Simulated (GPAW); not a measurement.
# AgI (P1) in GPAW: band structure with PBEsol+D3(BJ)

Aim: the band structure of AgI with PBEsol+D3(BJ).

Program: GPAW 26.7.0. These are calculated values, not measurements. Logs are shortened: lines on timing, memory, paths and dates and some standing lists are left out, and cuts for length are marked. The log counts tension as positive stress, the text compression.

### 1 The cell of the first run

The typed cell holds 2 atoms: a = 4.617 Å, b = 4.490 Å, c = 4.457 Å, α = 61.82°, β = 61.90°, γ = 61.33°.

### 2 Band structure, PBEsol+D3(BJ), spin-orbit coupling, no magnetisation (cell strained at random at fixed volume)

run.py

```python
import numpy as np
from ase import Atoms
from ase.calculators.mixing import SumCalculator
from ase.dft.bandgap import bandgap
from ase.io import write
from ase.units import Bohr, GPa
from dftd3.ase import DFTD3
from gpaw import GPAW, PW, setup_paths
from gpaw.elf import elf_from_dft_calculation
from gpaw.spinorbit import soc_eigenstates

setup_paths.insert(0, '.')

atoms = Atoms(['I', 'Ag'],
              cell=[[-0.130021, 3.244339, 3.282759],
                    [3.135733, -0.06002, 3.212759],
                    [3.132223, 3.170829, -0.056511]],
              scaled_positions=[[0.75, 0.75, 0.75],
                                [0.0, 0.0, 0.0]],
              pbc=True)

calc = GPAW(mode=PW(600),
            xc='PBEsol',
            kpts={'size': (5, 5, 5), 'gamma': True},
            occupations={'name': 'fermi-dirac', 'width': 0.02},
            nbands=23,
            convergence={'density': 1e-05, 'energy': 1e-05},
            maxiter=150,
            txt='gpaw.txt')
atoms.calc = SumCalculator([calc, DFTD3(method='pbesol', damping='d3bj')])
energy = atoms.get_potential_energy()
forces = atoms.get_forces()
stress = atoms.get_stress()
calc.write('gs.gpw')
write('result.traj', atoms)
print(f'Energy: {energy:.6f} eV')
print('Forces (eV/A):')
print(forces.round(4))
print('Stress (GPa):', (stress / GPa).round(3))
print('Fermi level:', round(calc.get_fermi_level(), 4), 'eV')
print(f'Gap: {bandgap(calc)[0]:.4f} eV, direct: {bandgap(calc, direct=True)[0]:.4f} eV')

# fields on the real-space grid
write('density.cube', atoms, data=calc.get_pseudo_density() * Bohr**3)
write('potential.cube', atoms, data=calc.get_electrostatic_potential())
write('elf.cube', atoms, data=elf_from_dft_calculation(calc).data)

path = atoms.cell.bandpath('XGY,LGZ,NGM,RG', npoints=100, eps=1e-4)
bs_calc = calc.fixed_density(kpts=path, symmetry='off', nbands=37,
                             convergence={'bands': 'CBM+6.0', 'eigenstates': 1e-6}, txt='bands.txt')
bs = bs_calc.band_structure()
bs.write('bs.json')
print(f'Gap on the path: {bandgap(bs_calc)[0]:.4f} eV')

soc = soc_eigenstates(bs_calc, theta=54.7, phi=45)
np.savetxt('soc_bands.dat', soc.eigenvalues(), fmt='%.4f')
mesh = soc_eigenstates('gs.gpw', theta=54.7, phi=45)
np.savetxt('soc_mesh.dat', mesh.eigenvalues(), fmt='%.4f')
print('Fermi level with spin-orbit coupling:', round(mesh.fermi_level, 4), 'eV')
```

Potentials or basis: PAW data sets generated in the run's folder for this functional, pw.

Started as:

```
$ gpaw-setup -f PBEsol Ag I
$ OMP_NUM_THREADS=1 python run.py
```

gpaw.txt:

```text
__  _  _
 | _ |_)|_||  |
 |__||  | ||/\| - 26.7.0

Input parameters:
  mode=PW(ecut=600.0),
  convergence={'density': 1e-05, 'energy': 1e-05},
  kpts=MonkhorstPack(size=(5, 5, 5), gamma=True),
  maxiter=150,
  nbands=23,
  occupations=Occupations(name='fermi-dirac', width=0.02),
  xc=XC(name='PBEsol')

Diagonalizing LCAO Hamiltonian
Converting LCAO to pw mode

                     I

       Ag

Atoms  # Å, Bohr magnetons
|   | symbol |        x |        y |        z |    initial magnetic moments |
|---|--------|----------|----------|----------|-----------------------------|
| 0 |      I | 4.603451 | 4.766361 | 4.829255 | ( 0.0000,  0.0000,  0.0000) |
| 1 |     Ag | 0.000000 | 0.000000 | 0.000000 | ( 0.0000,  0.0000,  0.0000) |

Unit cell  # Å
| periodic |         x |         y |         z |  lengths |    angles |
|----------|-----------|-----------|-----------|----------|-----------|
|      yes | -0.130021 |  3.244339 |  3.282759 | 4.617266 | 61.822941 |
|      yes |  3.135733 | -0.060020 |  3.212759 | 4.489793 | 61.897980 |
|      yes |  3.132223 |  3.170829 | -0.056511 | 4.457373 | 61.334750 |

Number of symmetries: 1
Symmetry operations  # r_c * U_cc + t_c -> r_c
|   | kind |            matrix            |
|---|------|------------------------------|
| 0 |  E   |  1, 0, 0,  0, 1, 0,  0, 0, 1 |

BZ-sampling:
  Number of BZ points: 125
  Number of IBZ points: 63

  Monkhorst-Pack size: [5, 5, 5]
  Monkhorst-Pack shift: [0, 0, 0]

K-points  # in reciprocal-cell coordinates
|     |                                coordinates |     weight |
|-----|--------------------------------------------|------------|
|   0 | (  0.00000000,   0.00000000,   0.00000000) | 0.00800000 |
|   1 | (  0.00000000,   0.00000000,   0.20000000) | 0.01600000 |
|   2 | (  0.00000000,   0.00000000,   0.40000000) | 0.01600000 |
|   3 | (  0.00000000,   0.20000000,  -0.40000000) | 0.01600000 |
|   4 | (  0.00000000,   0.20000000,  -0.20000000) | 0.01600000 |
|   5 | (  0.00000000,   0.20000000,   0.00000000) | 0.01600000 |
|   6 | (  0.00000000,   0.20000000,   0.20000000) | 0.01600000 |
|   7 | (  0.00000000,   0.20000000,   0.40000000) | 0.01600000 |
|   8 | (  0.00000000,   0.40000000,  -0.40000000) | 0.01600000 |
|   9 | (  0.00000000,   0.40000000,  -0.20000000) | 0.01600000 |
| ... |                                            |            |
|  62 | (  0.40000000,   0.40000000,   0.40000000) | 0.01600000 |

Plane wave coefficients: 2278
Cutoff: 600.0 eV

Spin-components: 1 (collinear spins)
Bands:           23
Projectors:      11
Spin-degeneracy: 2
Datatype:        complex128

Parallelization:
  kpt:    1
  domain: 1
  band:   1

Density:
  Valence electrons: 24.0
  Components: 1
  Grid points: [27 27 27]
  Charge: 0.0  # |e|

Potential:
  Grid points: [27 27 27]

species:
  I:
    name:    Iodine
    Z:       53.0
    valence: 7
    core:    46
    charge:  0.0  # [|e|]
    compensation charges:
      type: gauss
      rc: 0.37  # [Å]
      lmax: 2
    cutoffs:
      filter: 2.06  # [Å]
      core: 2.90  # [Å]
    projectors
    | kind |    occ | energy [eV] | rcut [Å] |
    |------|--------|-------------|----------|
    |   5s |  2.000 |     -17.423 |    1.164 |
    |   5p |  5.000 |      -7.100 |    1.164 |
    |    s |        |       9.788 |    1.164 |
    |    p |        |      20.112 |    1.164 |
    |    d |        |       0.000 |    1.164 |

    Using partial waves for I as LCAO basis

  Ag:
    name:    Silver
    Z:       47.0
    valence: 17
    core:    30
    charge:  0.0  # [|e|]
    compensation charges:
      type: gauss
      rc: 0.40  # [Å]
      lmax: 2
    cutoffs:
      filter: 2.35  # [Å]
      core: 2.19  # [Å]
    projectors
    | kind |    occ | energy [eV] | rcut [Å] |
    |------|--------|-------------|----------|
    |   5s |  1.000 |      -4.417 |    1.286 |
    |   4p |  6.000 |     -58.524 |    1.328 |
    |   5p |  0.000 |      -0.670 |    1.328 |
    |   4d | 10.000 |      -7.455 |    1.180 |
    |    s |        |      22.795 |    1.286 |
    |    d |        |      19.756 |    1.180 |

    Using partial waves for Ag as LCAO basis

Reference energy: -337988.967860  # eV

eigensolver:
  PPCG
  Converge bands: occupied
  niter=2

density mixing:
  MSR1-Mixer
  Pratt-step length: 0.05
  Maximum mixing coefficient: 0.75
  Old densities: 10
  SVD Regularization: 0.005
  Good broyden scale: 1.0
  Trust region scale: 1.0
  Backstep threshold: 4.0
  History deletion threshold: 6.0
  Fourier metric: weight=20.0, sigma=0.015

occupation numbers:
  Fermi-Dirac:
    width: 0.0200  # eV

poisson solver:
  ecut: 4800.0  # eV

xc functional:
  name: PBEsol with 2 nearest neighbor stencil

convergence criteria:
- Maximum integral of absolute [dens]ity change: 1e-05 electrons / valence electron
- Maximum [total energy] change in last 3 cyles: 1e-05 eV / valence electron
- Maximum integral of absolute [eigenst]ate change: 4e-08 eV^2 / valence electron
maximum number of iterations: 150

SCF iterations
|iter     | |      energy | eigst |  dens |
|---------|-|-------------|-------|-------|
|iter:   1| |   -5.598809 | -0.59 |       |
|iter:   2| |   -5.576138 | -2.84 | -1.59 |
|iter:   3| |   -5.511303 | -2.55 | -1.63 |
|iter:   4| |   -5.509901 | -3.88 | -2.03 |
|iter:   5| |   -5.509504 | -4.27 | -2.37 |
|iter:   6| |   -5.509510 | -6.28 | -3.44 |
|iter:   7| |   -5.509512c| -7.27 | -3.84 |
|iter:   8| |   -5.509512c| -7.89c| -4.81 |
|iter:   9| |   -5.509512c| -8.69c| -5.49c|

Converged in 9 steps
Energy contributions relative to reference atoms: (reference = -337988.967860)

Energy contributions:
  Kinetic:           6.526870
  Coulomb:          -6.791490
  Zero:              0.085381
  External:          0.000000
  Xc:               -5.330274
  Entropy:          -0.000000
  Spinorbit:         0.000000
  ----------------------------
  Free energy:      -5.509512
  Extrapolated:     -5.509512

dipole moment: (-14.320268, -15.020191, -15.230864)  # |e|*Ang

Fermi level: 3.841
Eigenvalues  # (at kpt = [0.000, 0.000, 0.000])
| band index |      eig [eV] | occ [0-2] |
|------------|---------------|-----------|
|          0 |       -51.051 |     2.000 |
|        ... |               |           |
|          4 |        -1.308 |     2.000 |
|          5 |        -1.275 |     2.000 |
|          6 |        -1.232 |     2.000 |
|          7 |        -0.097 |     2.000 |
|          8 |        -0.077 |     2.000 |
|          9 |         2.927 |     2.000 |
[... 8 lines left out ...]
|         18 |        13.288 |     0.000 |
|         19 |        13.927 |     0.000 |
|        ... |               |           |
|         22 |        16.277 |     0.000 |

Gap: 1.110 eV
Transition (v -> c):
  (s=0, k=0, n=11, [0.00, 0.00, 0.00]) -> (s=0, k=0, n=12, [0.00, 0.00, 0.00])
No difference between direct/indirect transitions

Forces  # eV/Ang
|        x |        y |        z |
|----------|----------|----------|
| -0.02208 | -0.16881 | -0.18395 |  # I    0
|  0.02207 |  0.16875 |  0.18388 |  # Ag   1

Stress tensor  # eV/Ang^3
|         x |         y |         z |
|-----------|-----------|-----------|
| -0.001526 | -0.007125 | -0.006671 |
| -0.007125 | -0.001027 | -0.000128 |
| -0.006671 | -0.000128 | -0.000524 |

# Writing to gs.gpw (mode='')
```

It took 2.6 min on 1 thread of Arm Neoverse V1, shared host; peak memory 0.48 GiB.

What came out:

```yaml
Free_energy: -6.1417 eV
Pressure: -1.4 GPa
Largest_force: 0.250 eV/Å
Band_gap_on_the_k_mesh: 0.87 eV, direct
Band_gap_along_the_path: 0.88 eV, direct
Dispersion_energy_per_atom: -0.316 eV
```

Forces in eV/Å, atoms in the order of the input:
```
I   -0.022 -0.168 -0.184
Ag   0.022  0.168  0.183
```

Stress tensor (GPa, compression positive):
```
-1.27  1.15  1.08
 1.15 -1.35  0.02
 1.08  0.02 -1.43
```

Levels at the corners of the path, in eV from the valence-band top:
```tsv
point	band 21	band 22	band 23	band 24	band 25	band 26	band 27	band 28
X	-1.12	-1.12	-0.71	-0.71	2.44	2.44	5.82	5.82
Γ	-0.11	-0.11	0.00	0.00	0.88	0.88	5.00	5.00
Y	-1.24	-1.24	-0.86	-0.86	2.31	2.31	5.67	5.67
L	-2.41	-2.41	-1.86	-1.86	3.06	3.06	3.53	3.53
Γ	-0.11	-0.11	0.00	0.00	0.88	0.88	5.00	5.00
Z	-1.25	-1.25	-0.85	-0.85	2.31	2.31	5.64	5.64
N	-2.40	-2.40	-1.83	-1.83	3.09	3.09	3.61	3.61
Γ	-0.11	-0.11	0.00	0.00	0.88	0.88	5.00	5.00
M	-2.36	-2.36	-1.94	-1.94	3.11	3.11	3.36	3.36
R	-1.33	-1.33	-0.98	-0.98	2.21	2.21	5.63	5.63
Γ	-0.11	-0.11	0.00	0.00	0.88	0.88	5.00	5.00
```

Caveat: spin-orbit coupling was added after a scalar SCF, so levels and gaps hold it while energy, forces, pressure and moments don't; this program's spin-orbit splittings come out too wide for heavy elements.
